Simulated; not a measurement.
# TiSi (Amm2): notebook

The runs below take TiSi through single point, equation of state, with PBEsol.

All numbers are computed with an electronic-structure code; they aren't measurements. Logs are shortened: lines on timing, memory, paths and dates and some standing lists are left out, and cuts for length are marked.

### Step 1. The structure

It takes space group Amm2 (No. 38, orthorhombic). Conventional cell: a = 3.799 Å, b = 3.613 Å, c = 4.279 Å, α = 90.00°, β = 90.00°, γ = 90.00°. Around Ti (site symmetry mm2) lie 8 Si at 2.62 to 2.90 Å and 4 Ti at 2.80 Å. Si (site symmetry mm2) has 8 Ti at 2.62 to 2.90 Å and 4 Si at 2.80 Å as nearest neighbours.

The cell comes from a database or a generator and needn't be the stable form of this composition.

### Step 2. Single point, PBEsol, 13.80 Å³/atom (volume scaled by 0.94)

The input, input.yaml:

```yaml
crystal:
  lattice:
    - [3.7213976681, 0.0, 0.0]
    - [0.0, 1.7698152839, 2.0958058675]
    - [0.0, -1.7698152839, 2.0958058675]
  atoms:
    - { symbol: Ti, position: [0.0, 0.044836, 0.044836] }
    - { symbol: Si, position: [0.5, 0.556664, 0.556664] }
hamiltonian:
  xc: pbesol
  pseudopotentials: { kind: paw }
kpoints:
  mp_grid: { grid: [7, 10, 10] }
scf:
  occupations: { method: fermi_dirac, width: 0.05 }
output:
  forces: true
  stress: true
  eigenvalues: true
```

Potentials or basis: built-in PAW.

On the command line:

```
dft run input.yaml --threads 2 --pin off --max-ram 5632MiB --backend cpu --events-out ev --progress --plain --runs-dir out
```

Log:

```text
Warning: RAYON_NUM_THREADS=2 ignored (pool sized by the plan → 2); use --threads N
Engine: dft, x86_64-unknown-linux-gnu
Pseudopotentials: kind: paw
Pseudopotential: Ti, paw, valence charge 12, recommended cutoff 420 eV (normal), Ti.paw
Pseudopotential: Si, paw, valence charge 4, recommended cutoff 420 eV (normal), Si.paw
Functional definition: PBEsol
  exchange = pbesol_x
  correlation = pbesol_c
Crystal: 2 atoms, lattice volume = 27.607 Å³
Basis set: ecut = 420 eV, 547 PW (Γ), exchange–correlation on 50×40×40 points (8 copies of the dense FFT grid, shifted against one another)
Bands: 12, of which v1, the nominal top of the filled ones, is band 8 counted from 1 (7 counted from 0)
Symmetry: 4 space group operations
Space group: Amm2 (ITA 38), of the structure as read, at distance tolerance 3.0e-5 Å
k-points: 124 of 700 (time reversal used)
Non-local potential: Ti, projectors of the file, l = 0: 3, l = 1: 2, l = 2: 3, l = 3: 1
Non-local potential: Si, projectors of the file, l = 0: 2, l = 1: 2, l = 2: 2
PAW form: soft (Blöchl's): semilocal exchange-correlation on the pseudo side does not see the compensation charge
PAW frozen core: Ti, regenerated for the run's functional, and the local potential with it (the file was generated under x = pbe(κ = 0.804, μ = 0.2195149727645171), c = pbe(β = 0.06672455060314922))
PAW frozen core: Si, regenerated for the run's functional, and the local potential with it (the file was generated under x = pbe(κ = 0.804, μ = 0.2195149727645171), c = pbe(β = 0.06672455060314922))
PAW one-centre angular grid: Ti, 590 points (default); XC on 64 Gauss nodes
PAW one-centre angular grid: Si, 110 points (default); XC on 64 Gauss nodes
Initial density: superposition of atomic densities (neutral atoms: chi_scale 0, normalization atom), corrected by the library's trained network
Initial wavefunctions: pseudopotential atomic-orbital guess
Functional: x = pbesol(κ = 0.804, μ = 0.12345679012345678), c = pbesol(β = 0.046)
SCF iter   1: F=—  HF=-3096.627591 eV  |F-HF|=—  |Δ(HF+E_count)|=         —  Δρ=6.97e-3  dr2=9.05e-3  ethr=1.77e-3  ⟨swp⟩=5.0  Hψ=8048  notcnv=0
preconditioner: auto → none  [metal: Δε(μ)=0.020 eV  Ē_g=6.508 eV  σ=0.050 eV  W_gap=0.10  n_scr=6 (ndim 8)  ℏωp=20.0 eV  f_vac=0.000  D(μ)=1.00/eV (n_scr^D=6)  sad-step TF]
SCF iter   2: F=—  HF=-3096.625084 eV  |F-HF|=—  |Δ(HF+E_count)|=   2.51e-3  Δρ=3.40e-3  dr2=2.19e-3  ethr=5.66e-5  ⟨swp⟩=2.1  Hψ=2981  notcnv=0
SCF iter   3: F=—  HF=-3096.624480 eV  |F-HF|=—  |Δ(HF+E_count)|=   6.04e-4  Δρ=2.63e-4  dr2=1.16e-5  ethr=1.37e-5  ⟨swp⟩=3.0  Hψ=2954  notcnv=0
SCF iter   4: F=—  HF=-3096.624446 eV  |F-HF|=—  |Δ(HF+E_count)|=   3.45e-5  Δρ=4.35e-5  dr2=6.32e-7  ethr=7.22e-8  ⟨swp⟩=2.7  Hψ=2294  notcnv=0
iter 5 did not close the SCF: its close was put off for the readings that it lacked (scf_convergence_deferred on its scf_iter line)
SCF iter   5: F=-3096.624445 eV  HF=-3096.624445 eV  |F-HF|=4.32e-9  |Δ(HF+E_count)|=   1.41e-7  Δρ=1.00e-5  dr2=2.41e-8  ethr=3.95e-9  ⟨swp⟩=2.0  Hψ=1972  notcnv=0
SCF iter   6: F=-3096.624445 eV  HF=-3096.624445 eV  |F-HF|=5.93e-10  |Δ(HF+E_count)|=   3.17e-9  Δρ=2.53e-6  dr2=1.47e-9  ethr=1.51e-10  ⟨swp⟩=1.9  Hψ=4703  notcnv=0
SCF 1 converged in 6 iterations: F = -3096.624445 eV  dr2 = 1.47e-9
SCF converged after 6 iterations
Free energy (F): -3096.624445 eV
Harris-Foulkes:  -3096.624445 eV  (|F-HF|=5.93e-10)
Internal energy: -3096.615842 eV  (E = F + TS)
E sigma→0 (E₀):  -3096.620144 eV
Entropy (-TS):   -0.008603 eV (-4.302 meV/atom)
Fermi energy:    14.100263 eV
--- Per-component energies (eV) ---
  E_band       = -114.346509
  E_kinetic    = 319.445937
  E_local      = -927.673209  (includes V_loc(G=0)·N_el)
  E_nonlocal   = 35.501538
  E_hartree    = 402.567997
  E_xc         = -154.652885
  E_vxc        = -172.659118  (∫ρ·V_xc dr)
  E_paw        = -1522.104845  (= ΣΔE_a)
  E_vpaw       = -174.096343  (= ΣTr[D̂ρ^β])
  E_aug_tail   = 0.000127  (compensation charges beyond the density's cutoff)
  E_ewald      = -1249.871447
  E_core_change = 0.170945  (= ΣΔE_core)
  E_smearing   = -0.008603  (= −TS)
  E_closure    = 0.000000  (closes the sum)
  Σ components = -3096.624445   (vs F -3096.624445, Δ=0.00e0)
--- Forces (eV/Å), atoms counted from 1 ---
  atom   1  Ti     0.00000000     0.00000000     0.06018493
  atom   2  Si     0.00000000     0.00000000    -0.06018434
  max |Σ_I F_I| component: 5.89e-7 eV/Å
--- Stress (GPa, compression-positive) ---
        6.607411       0.000000       0.000000
        0.000000       5.246122       0.000000
        0.000000       0.000000       1.919236
  P = ⅓ Tr σ = 4.5909 GPa (45.909 kbar)
--- Band table (eV; the first three rows and the last of 124) ---
  k-point 0: bands = ["-42.1444", "-18.6833", "-18.2252", "-18.0913", "2.1418", "11.6052", "12.5988", "12.9783", "15.9065", "16.6906", "17.1918", "19.6810"]
  k-point 1: bands = ["-42.1361", "-18.6749", "-18.2622", "-18.1161", "2.3531", "11.7670", "12.4232", "12.9653", "16.1174", "16.7334", "16.9503", "18.5508"]
  k-point 2: bands = ["-42.1142", "-18.6530", "-18.4063", "-18.1315", "2.9747", "12.0211", "12.0387", "12.6814", "16.4450", "16.5299", "17.0248", "17.0773"]
  k-point 123: bands = ["-41.9752", "-18.7565", "-18.6555", "-18.5554", "9.0384", "9.8410", "10.7670", "11.5324", "15.8757", "16.4379", "17.6118", "18.6575"]
```

It took 5.3 s on 2 threads of Intel Xeon at 2.50GHz (Skylake/Cascade Lake), shared host; peak memory 0.38 GiB.

Results:

* Free energy: -3096.6244 eV
* Pressure: 4.6 GPa
* Largest force: 0.060 eV/Å
* Band gap on the k mesh: none (metal or under the smearing width)

Caveat: the PAW data sets come from PBE, with cores solved anew for the run's functional, which leaves a small shift of forces and pressure.

### Step 3. Single point, PBEsol, 14.10 Å³/atom (volume scaled by 0.96)

Edit input.yaml of step 2 so:

```diff
@@ -2,5 +2,5 @@
   lattice:
-    - [3.7213976681, 0.0, 0.0]
-    - [0.0, 1.7698152839, 2.0958058675]
-    - [0.0, -1.7698152839, 2.0958058675]
+    - [3.7476055574, 0.0, 0.0]
+    - [0.0, 1.7822791824, 2.11056555]
+    - [0.0, -1.7822791824, 2.11056555]
   atoms:
@@ -19 +19,5 @@
   eigenvalues: true
+  write_density: true
+  write_potential: true
+  elf: true
+  volumetric_format: npy
```

Potentials or basis: built-in PAW.

On the command line:

```
dft run input.yaml --threads 2 --pin off --max-ram 5632MiB --backend cpu --events-out ev --progress --plain --runs-dir out
```

It took 7.7 s on 2 threads of Intel Xeon at 2.50GHz (Skylake/Cascade Lake), shared host; peak memory 0.38 GiB.

It converged, with:

```yaml
Free_energy: -3096.6351 eV
Pressure: 1.3 GPa
Largest_force: 0.054 eV/Å
Band_gap_on_the_k_mesh: none (metal or under the smearing width)
```

Caveat: the PAW data sets come from PBE, with cores solved anew for the run's functional, which leaves a small shift of forces and pressure.

### Step 4. Single point, PBEsol, 14.39 Å³/atom (volume scaled by 0.98)

The input, input.yaml:

```yaml
crystal:
  lattice:
    - [3.7734519297, 0.0, 0.0]
    - [0.0, 1.7945711514, 2.1251216345]
    - [0.0, -1.7945711514, 2.1251216345]
  atoms:
    - { symbol: Ti, position: [0.0, 0.044836, 0.044836] }
    - { symbol: Si, position: [0.5, 0.556664, 0.556664] }
hamiltonian:
  xc: pbesol
  pseudopotentials: { kind: paw }
kpoints:
  mp_grid: { grid: [7, 10, 10] }
scf:
  occupations: { method: fermi_dirac, width: 0.05 }
output:
  forces: true
  stress: true
  eigenvalues: true
```

On the command line:

```
dft run input.yaml --threads 2 --pin off --max-ram 5632MiB --backend cpu --events-out ev --progress --plain --runs-dir out
```

Run time: 7.1 s. Hardware: 2 threads of Intel Xeon at 2.50GHz (Skylake/Cascade Lake), shared host; peak memory 0.38 GiB.

Results (log left out):

```
Free energy            : -3096.6341 eV
Pressure               : -1.7 GPa
Largest force          : 0.048 eV/Å
Band gap on the k mesh : none (metal or under the smearing width)
```

Caveat: the PAW data sets come from PBE, with cores solved anew for the run's functional, which leaves a small shift of forces and pressure.

### Step 5. Single point, PBEsol, 14.68 Å³/atom

Edit input.yaml of step 4 so:

```diff
@@ -2,5 +2,5 @@
   lattice:
-    - [3.7734519297, 0.0, 0.0]
-    - [0.0, 1.7945711514, 2.1251216345]
-    - [0.0, -1.7945711514, 2.1251216345]
+    - [3.798949, 0.0, 0.0]
+    - [0.0, 1.806697, 2.139481]
+    - [0.0, -1.806697, 2.139481]
   atoms:
```

On the command line:

```
dft run input.yaml --threads 2 --pin off --max-ram 5632MiB --backend cpu --events-out ev --progress --plain --runs-dir out
```

It took 6.7 s on 2 threads of Intel Xeon at 2.50GHz (Skylake/Cascade Lake), shared host; peak memory 0.39 GiB.

It converged, with:

```
Free energy            : -3096.6226 eV
Pressure               : -4.5 GPa
Largest force          : 0.042 eV/Å
Band gap on the k mesh : none (metal or under the smearing width)
```

Caveat: the PAW data sets come from PBE, with cores solved anew for the run's functional, which leaves a small shift of forces and pressure.

### Step 6. Single point, PBEsol, 14.98 Å³/atom (volume scaled by 1.02)

Edit input.yaml of step 5 so:

```diff
@@ -2,5 +2,5 @@
   lattice:
-    - [3.798949, 0.0, 0.0]
-    - [0.0, 1.806697, 2.139481]
-    - [0.0, -1.806697, 2.139481]
+    - [3.8241083359, 0.0, 0.0]
+    - [0.0, 1.8186622295, 2.1536501613]
+    - [0.0, -1.8186622295, 2.1536501613]
   atoms:
```

Potentials or basis: built-in PAW.

On the command line:

```
dft run input.yaml --threads 2 --pin off --max-ram 5632MiB --backend cpu --events-out ev --progress --plain --runs-dir out
```

Run time: 5.5 s. Hardware: 2 threads of Intel Xeon at 2.50GHz (Skylake/Cascade Lake), shared host; peak memory 0.38 GiB.

The run converged. Its results:

* Free energy: -3096.6016 eV
* Pressure: -6.9 GPa
* Largest force: 0.036 eV/Å
* Band gap on the k mesh: none (metal or under the smearing width)

Caveat: the PAW data sets come from PBE, with cores solved anew for the run's functional, which leaves a small shift of forces and pressure.

### Step 7. Single point, PBEsol, 15.27 Å³/atom (volume scaled by 1.04)

Edit input.yaml of step 6 so:

```diff
@@ -2,5 +2,5 @@
   lattice:
-    - [3.8241083359, 0.0, 0.0]
-    - [0.0, 1.8186622295, 2.1536501613]
-    - [0.0, -1.8186622295, 2.1536501613]
+    - [3.848940904, 0.0, 0.0]
+    - [0.0, 1.8304720554, 2.1676352944]
+    - [0.0, -1.8304720554, 2.1676352944]
   atoms:
```

On the command line:

```
dft run input.yaml --threads 2 --pin off --max-ram 5632MiB --backend cpu --events-out ev --progress --plain --runs-dir out
```

It took 6 s on 2 threads of Intel Xeon at 2.50GHz (Skylake/Cascade Lake), shared host; peak memory 0.38 GiB.

The run converged. Its results:

| Quantity | Value |
| --- | --- |
| Free energy | -3096.5721 eV |
| Pressure | -9.1 GPa |
| Largest force | 0.029 eV/Å |
| Band gap on the k mesh | none (metal or under the smearing width) |

Caveat: the PAW data sets come from PBE, with cores solved anew for the run's functional, which leaves a small shift of forces and pressure.

### Step 8. Single point, PBEsol, 15.57 Å³/atom (volume scaled by 1.06)

Edit input.yaml of step 7 so:

```diff
@@ -2,5 +2,5 @@
   lattice:
-    - [3.848940904, 0.0, 0.0]
-    - [0.0, 1.8304720554, 2.1676352944]
-    - [0.0, -1.8304720554, 2.1676352944]
+    - [3.8734571121, 0.0, 0.0]
+    - [0.0, 1.8421314274, 2.1814422609]
+    - [0.0, -1.8421314274, 2.1814422609]
   atoms:
```

On the command line:

```
dft run input.yaml --threads 2 --pin off --max-ram 5632MiB --backend cpu --events-out ev --progress --plain --runs-dir out
```

It took 5.8 s on 2 threads of Intel Xeon at 2.50GHz (Skylake/Cascade Lake), shared host; peak memory 0.38 GiB.

It converged, with:

```
Free energy            : -3096.5349 eV
Pressure               : -11.1 GPa
Largest force          : 0.024 eV/Å
Band gap on the k mesh : none (metal or under the smearing width)
```

Caveat: the PAW data sets come from PBE, with cores solved anew for the run's functional, which leaves a small shift of forces and pressure.

### Step 9. Equation of state, PBEsol

Potentials or basis: built-in PAW.

No new run: the results of the series are fitted here.

Results:

| Item | Value |
| --- | --- |
| Equilibrium volume | 14.22 Å³/atom |
| Bulk modulus at fixed shape and positions | 147 GPa |
| Pressure derivative of the bulk modulus | 4.0 |

Energy against volume, from the lowest point:
```tsv
volume (Å³/atom)	energy (meV/atom)
13.803	5.32
14.097	0.00
14.391	0.49
14.684	6.23
14.978	16.72
15.272	31.48
15.566	50.07
```

Caveat: the cell was scaled at fixed shape and fractional positions, which overstates the stiffness of a crystal with free parameters, most of all of layers and chains.
